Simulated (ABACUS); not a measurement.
# Pd (Fm-3m) in ABACUS: a series of runs

Aim: see how the results for Pd move with the level of theory and the settings. Levels: revTPSS, LDA, PW91. Tasks: single point.

Program: ABACUS 3.10.1. These are calculated values, not measurements. Logs are shortened: lines on timing, memory, paths and dates and some standing lists are left out, and cuts for length are marked.

## (1) The crystal as given

The structure is cubic, space group Fm-3m (No. 225). Conventional cell: a = 3.893 Å, b = 3.893 Å, c = 3.893 Å, α = 90.00°, β = 90.00°, γ = 90.00°. Around Pd (site symmetry m-3m) lie 12 Pd at 2.75 Å.

## (2) Single point, revTPSS

run_abacus.py

```python
"""ABACUS run from a structure file: ASE reads it, the script writes STRU, KPT and INPUT."""
import re
import subprocess
from ase.io import read
from ase.units import Bohr

atoms = read("Pd.xyz")
atoms = atoms[(-atoms.numbers).argsort(kind="stable")]  # ABACUS lists atoms element by element
pseudo = {'Pd': 'Pd_ONCV_PBE-1.2.upf'}
orbital = {}
magmoms = None
kmesh = [8, 8, 8]
params = {
    'suffix': 'Pd',
    'calculation': 'scf',
    'basis_type': 'pw',
    'pseudo_dir': './',
    'symmetry': 1,
    'dft_functional': 'MGGA_X_REVTPSS+MGGA_C_REVTPSS',
    'ecutwfc': 95,
    'pseudo_rcut': 10,
    'nspin': 1,
    'nbands': 19,
    'ks_solver': 'dav',
    'smearing_method': 'fd',
    'smearing_sigma': 0.00367493,
    'scf_thr': 1e-08,
    'scf_nmax': 100,
    'mixing_type': 'broyden',
    'mixing_beta': 0.7,
    'cal_force': 1,
    'cal_stress': 1,
    'mixing_tau': 1,
    'out_chg': 1,
    'out_pot': 2,
    'out_elf': 1,
}

symbols = atoms.get_chemical_symbols()
elements = list(dict.fromkeys(symbols))
lines = ["ATOMIC_SPECIES"] + [f"{e} {atoms.get_masses()[symbols.index(e)]:.4f} {pseudo[e]}" for e in elements]
if orbital:
    lines += ["", "NUMERICAL_ORBITAL"] + [orbital[e] for e in elements]
lines += ["", "LATTICE_CONSTANT", f"{1 / Bohr:.10f}", "", "LATTICE_VECTORS"]
lines += [" ".join(f"{x:.10f}" for x in v) for v in atoms.cell]
lines += ["", "ATOMIC_POSITIONS", "Direct"]
for e in elements:
    lines += ["", e, "0.0", str(symbols.count(e))]
    for i, p in enumerate(atoms.get_scaled_positions(wrap=False)):
        if symbols[i] == e:
            mag = "" if magmoms is None else " mag " + " ".join(str(x) for x in (magmoms[i] if isinstance(magmoms[i], list) else [magmoms[i]]))
            lines.append(" ".join(f"{x:.10f}" for x in p) + " 1 1 1" + mag)
open("STRU", "w").write("\n".join(lines) + "\n")
open("KPT", "w").write("K_POINTS\n0\nGamma\n%d %d %d 0 0 0\n" % tuple(kmesh))
open("INPUT", "w").write("INPUT_PARAMETERS\n" + "".join(f"{k:<20s}{v}\n" for k, v in params.items()))

done = subprocess.run(['mpirun', '-np', '4', 'abacus'])
if done.returncode:
    raise SystemExit(done.returncode)
log = open("OUT.Pd/running_scf.log").read()
print("final energy (eV):", re.findall(r"FINAL_ETOT_IS (\S+)", log))
```

Pd.xyz

```xyz
1
Lattice="0.0000000000 1.9465000000 1.9465000000 1.9465000000 0.0000000000 1.9465000000 1.9465000000 1.9465000000 0.0000000000" Properties=species:S:1:pos:R:3 pbc="T T T"
Pd     0.0000000000      0.0000000000      0.0000000000
```

Potentials or basis: SG15 ONCV 1.2 PBE, plane waves.

Command:

```sh
> OMP_NUM_THREADS=1 python run_abacus.py > log
```

running log:

```text
ABACUS v3.10.1

               Atomic-orbital Based Ab-initio Computation at UStc

 ------------------------------------------------------------------------------------

 READING GENERAL INFORMATION
                           global_out_dir = OUT.Pd/
                           global_in_card = INPUT
                               pseudo_dir = ./
                              orbital_dir =
                                    DSIZE = 4
                                    GSIZE = 1

 READING UNITCELL INFORMATION
                                    ntype = 1
                  lattice constant (Bohr) = 1.88973
              lattice constant (Angstrom) = 1

 READING ATOM TYPE 1
                               atom label = Pd
                      L=0, number of zeta = 1
                      L=1, number of zeta = 1
                      L=2, number of zeta = 1
             number of atom for this type = 1

                        TOTAL ATOM NUMBER = 1
DIRECT COORDINATES
    atom                   x                   y                   z     mag                  vx                  vy                  vz
taud_Pd1            0.0000000000        0.0000000000        0.0000000000  0.0000        0.0000000000        0.0000000000        0.0000000000

                          Volume (Bohr^3) = 99.5382
                             Volume (A^3) = 14.75

 Lattice vectors: (Cartesian coordinate: in unit of a_0)
                   +0             +1.9465             +1.9465
              +1.9465                  +0             +1.9465
              +1.9465             +1.9465                  +0
 Reciprocal vectors: (Cartesian coordinate: in unit of 2 pi/a_0)
            -0.256871           +0.256871           +0.256871
            +0.256871           -0.256871           +0.256871
            +0.256871           +0.256871           -0.256871
 The esolver type has been set to : ksdft_pw

                PAO radial cut off (Bohr) = 10

 Read in pseudopotential file is Pd_ONCV_PBE-1.2.upf
                     pseudopotential type = NC
          exchange-correlation functional = PBE
                 nonlocal core correction = 0
                        valence electrons = 18
                                     lmax = 2
                           number of zeta = 0
                     number of projectors = 6
                           L of projector = 0
                           L of projector = 0
                           L of projector = 1
                           L of projector = 1
                           L of projector = 2
                           L of projector = 2
 XC functional updated to : MGGA_X_REVTPSS+MGGA_C_REVTPSS
          exchange-correlation functional = MGGA_X_REVTPSS+MGGA_C_REVTPSS
     initial pseudo atomic orbital number = 0

 SETUP THE ELECTRONS NUMBER
            electron number of element Pd = 18
      total electron number of element Pd = 18
            AUTOSET number of electrons:  = 18
                           occupied bands = 9
                                   NBANDS = 19
                                   NLOCAL = 9

%%%%%%%%%%%%%%%%%%%%%%%%%%%%%%%%%%%%%%%%%%%%%%%%%%%%%%%%%%%%%%%%%%%%%%%%%%%%%%%%%%%%%%%%%%%%%%%%%%%%%%%%%%
 Warning: the number of valence electrons in pseudopotential > 10 for Pd: [Kr] 4d10
 Pseudopotentials with additional electrons can yield (more) accurate outcomes, but may be less efficient.
 If you're confident that your chosen pseudopotential is appropriate, you can safely ignore this warning.
%%%%%%%%%%%%%%%%%%%%%%%%%%%%%%%%%%%%%%%%%%%%%%%%%%%%%%%%%%%%%%%%%%%%%%%%%%%%%%%%%%%%%%%%%%%%%%%%%%%%%%%%%%

 SETUP THE PLANE WAVE BASIS
 energy cutoff for charge/potential (unit:Ry) = 380
            fft grid for charge/potential = [ 36, 36, 36 ]
                        fft grid division = [ 1, 1, 1 ]
        big fft grid for charge/potential = [ 36, 36, 36 ]
                                     nbxx = 11664
                                     nrxx = 11664

 SETUP PLANE WAVES FOR CHARGE/POTENTIAL
                    number of plane waves = 12387
                         number of sticks = 703

 PARALLEL PW FOR CHARGE/POTENTIAL
     PROC   COLUMNS(POT)             PW
        1            176           3097
        2            176           3098
        3            176           3097
        4            175           3095
 --------------- sum -------------------
        4            703          12387
                            number of |g| = 172
                                  max |g| = 34.3111
                                  min |g| = 0.197949

----------- Double Check Mixing Parameters Begin ------------
mixing_type: broyden
mixing_beta: 0.7
mixing_gg0: 1
mixing_gg0_min: 0.1
mixing_ndim: 8
----------- Double Check Mixing Parameters End ------------

 LATTICE VECTORS: (CARTESIAN COORDINATE: IN UNIT OF A0)
                   +0             +1.9465             +1.9465
              +1.9465                  +0             +1.9465
              +1.9465             +1.9465                  +0
                       right hand lattice = 1
                                   NORM_A = 2.75277
                                   NORM_B = 2.75277
                                   NORM_C = 2.75277
                           ALPHA (DEGREE) = 60
                           BETA  (DEGREE) = 60
                           GAMMA (DEGREE) = 60

 The lattice vectors have been changed (STRU_SIMPLE.cif)

(for optimal symmetric configuration:)
                             BRAVAIS TYPE = 3
                     BRAVAIS LATTICE NAME = 03. Cubic F (face-centered)
                                    ibrav = 3
                                    IBRAV = 3
                                  BRAVAIS = FACE CENTERED CUBIC
                       LATTICE CONSTANT A = 3.893
Original cell was already a primitive cell.
                        ROTATION MATRICES = 48
              PURE POINT GROUP OPERATIONS = 48
                   SPACE GROUP OPERATIONS = 48
                              POINT GROUP = O_h
               POINT GROUP IN SPACE GROUP = O_h

 SETUP K-POINTS
                                    nspin = 1
                   Input type of k points = Monkhorst-Pack(Gamma)
                                   nkstot = 512
                       right hand lattice = 1
(for reciprocal lattice: )
                             BRAVAIS TYPE = 2
                     BRAVAIS LATTICE NAME = 02. Cubic I (body-centered)
                                    ibrav = 2
                       right hand lattice = 1
(for k-lattice: )
                             BRAVAIS TYPE = 2
                     BRAVAIS LATTICE NAME = 02. Cubic I (body-centered)
                                    ibrav = 2
                       right hand lattice = 1
                        ROTATION MATRICES = 48
                               nkstot_ibz = 29
K-POINTS REDUCTION ACCORDING TO SYMMETRY
     IBZ    DIRECT_X    DIRECT_Y    DIRECT_Z  WEIGHT  ibz2bz
       1  0.00000000  0.00000000  0.00000000  0.0020       0
       2  0.12500000  0.12500000  0.12500000  0.0156       1
       3  0.25000000  0.25000000  0.25000000  0.0156       2
       4  0.37500000  0.37500000  0.37500000  0.0156       3
       5  0.50000000  0.50000000  0.50000000  0.0078       4
       6  0.12500000  0.12500000  0.00000000  0.0117       9
[... 21 lines left out ...]
      28 -0.12500000  0.50000000  0.37500000  0.0234     101
      29  0.50000000  0.25000000 -0.25000000  0.0117     166

                               nkstot now = 29
[... K-POINTS DIRECT COORDINATES: 29 rows ...]

           k-point number in this process = 29
       minimum distributed K point number = 29
[... stars of the k points ...]

[... K-POINTS CARTESIAN COORDINATES: 29 rows ...]

[... K-POINTS DIRECT COORDINATES: 29 rows ...]

 SETUP PLANE WAVES FOR WAVE FUNCTIONS
     energy cutoff for wavefunc (unit:Ry) = 95
              fft grid for wave functions = [ 36, 36, 36 ]
                    number of plane waves = 2133
                         number of sticks = 223

 PARALLEL PW FOR WAVE FUNCTIONS
     PROC   COLUMNS(POT)             PW
        1             55            534
        2             56            533
        3             57            533
        4             55            533
 --------------- sum -------------------
        4            223           2133

 SETUP NONLOCAL PSEUDOPOTENTIALS IN PLANE WAVE BASIS
 Pd non-local projectors:
 projector 1 L=0
 projector 2 L=0
 projector 3 L=1
 projector 4 L=1
 projector 5 L=2
 projector 6 L=2
      TOTAL NUMBER OF NONLOCAL PROJECTORS = 18

 Init Non-Local PseudoPotential table :
 Init Non-Local-Pseudopotential done.

                                     npwx = 404

 -------------------------------------------
 SELF-CONSISTENT
 -------------------------------------------
                                 init_chg = atomic

 PW ALGORITHM --------------- ION=   1  ELEC=   1--------------------------------
 Notice: Threshold on eigenvalues was too large.
 hsover_error=0.18 > DRHO=0.00619748
 Origin diag ethr = 0.01
 New diag ethr = 3.44305e-05

 Density error is 0.00424051687831
                          Error Threshold = 3.44304525329e-05
----------------------------------------------------------
     Energy           Rydberg                 eV
----------------------------------------------------------
 E_KohnSham     -253.1263172344      -3443.9602281437
 E_Harris       -252.3936097644      -3433.9912315845
 E_Fermi        1.4843596003         20.1957484445
----------------------------------------------------------
[... 63 lines left out ...]
 Density error is 3.91145376663e-10
                          Error Threshold = 5.93456121091e-10
----------------------------------------------------------
     Energy           Rydberg                 eV
----------------------------------------------------------
 E_KohnSham     -253.1516481653      -3444.3048731393
 E_KS(sigma->0) -253.1509783435      -3444.2957597459
 E_Harris       -253.1518151793      -3444.3071454814
 E_band         -9.9966948336        -136.0120109042
 E_one_elec     -75.7693127693       -1030.8943872066
 E_Hartree      49.1302601377        668.4514820952
 E_xc           -24.5872215895       -334.5263116063
 E_Ewald        -201.9240343005      -2747.3174296348
 E_entropy(-TS) -0.0013396436        -0.0182267868
 E_descf        0.0000000000         0.0000000000
 E_exx          0.0000000000         0.0000000000
 E_Fermi        1.4773242952         20.1000282084
----------------------------------------------------------

 charge density convergence is achieved
 final etot is -3444.3048731 eV
 EFERMI = 20.100028208 eV
The vacuum level is 20.834425398 eV

 STATE ENERGY(eV) AND OCCUPATIONS    NSPIN == 1
 1/29 kpoint (Cartesian) = 0.0000 0.0000 0.0000 (371 pws)
       1       -64.5380     0.00390625
       2       -29.9676     0.00390625
       3       -29.9676     0.00390625
       4       -29.9676     0.00390625
       5        12.7865     0.00390625
       6        17.1756     0.00390625
[... 11 lines left out ...]
      18        50.3232        0.00000
      19        56.1422        0.00000
[... 88 lines left out ...]
       3       -29.9904      0.0234375
       4       -29.9904      0.0234375
       5        13.5200      0.0234375
       6        16.7782      0.0234375
[... 11 lines left out ...]
      18        51.1099        0.00000
      19        51.2422        0.00000

[... levels at 23 further k points ...]

------------------------------------------------------------------------------------------
 TOTAL-FORCE (eV/Angstrom)
------------------------------------------------------------------------------------------
                       Pd1         0.0000000000         0.0000000000         0.0000000000
------------------------------------------------------------------------------------------

----------------------------------------------------------------
 TOTAL-STRESS (KBAR)
----------------------------------------------------------------
       -24.5060975347         0.0000000000        -0.0000000000
        -0.0000000000       -24.5060975347        -0.0000000000
         0.0000000000        -0.0000000000       -24.5060975347
----------------------------------------------------------------
 TOTAL-PRESSURE: -24.506098 KBAR

 --------------------------------------------
 !FINAL_ETOT_IS -3444.3048731393287198 eV
 --------------------------------------------
```

Wall time 27 s (4 MPI ranks of Intel Xeon Platinum 8488C (Sapphire Rapids), shared host); peak memory 0.32 GiB.

Results:

```
Free energy            : -3444.3049 eV
Pressure               : -2.5 GPa
Band gap on the k mesh : none (metal or under the smearing width)
```

Levels at points of the mesh, in eV from the Fermi level:
```
           k point  band 5  band 6  band 7  band 8  band 9  band 10  band 11  band 12  band 13  band 14
(0.00, 0.00, 0.00)   -7.31   -2.92   -2.92   -2.92   -1.33    -1.33    17.17    21.99    21.99    21.99
(0.50, 0.50, 0.50)   -5.42   -3.00   -3.00   -0.09   -0.09     0.83     7.28    16.43    21.28    21.28
(0.50, 0.50, 0.00)   -5.58   -5.23   -0.14    0.24    0.24     3.24    10.67    13.21    13.21    21.36
```

Caveat: the potentials were made for another functional, which shifts forces and pressure.

(Part 1 of 2 ends here.)
